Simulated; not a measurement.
AgI:

```
I Ag
1.0
     0.00000    3.23650    3.23650
     3.23650    0.00000    3.23650
     3.23650    3.23650    0.00000
I Ag
1 1
Direct
  0.75000 0.75000 0.75000
  0.00000 0.00000 0.00000
```

Measurements of this composition are mostly on another form, of space group No. 229.

Base run:

* Program: an electronic-structure code
* Functional: HSE06
* Potentials or basis: built-in PAW
* Cutoff: 420 eV (not typed: the program's choice for these potentials)
* k mesh: 6 × 6 × 6
* Occupations: fermi-dirac, width 0.05 eV
* Spin: no spin polarisation

Its results: band gap on the k mesh 2.49 eV, direct; pressure 2.1 GPa.

Problem. The run is repeated on the same cell with these changes: functional from HSE06 to PBE0. What comes out?

Solution. Band gap on the k mesh 3.15 eV, direct; pressure 2.0 GPa.

Caveats: spin-orbit coupling is left out, which moves the levels of the heavy elements; the PAW data sets come from PBE, with cores solved anew for the run's functional, which leaves a small shift of forces and pressure; the thresholds are loose for stress.

Wall-clock times with 2 atoms in the input: PBE0 band structure, 66 s; HSE06 band structure, 80 s. They ran on one NVIDIA H100 GPU, with 2 threads of AMD EPYC 7R13 (Zen 3). Each time covers all that its run computed. The hosts were shared with other jobs. The program was a development build.
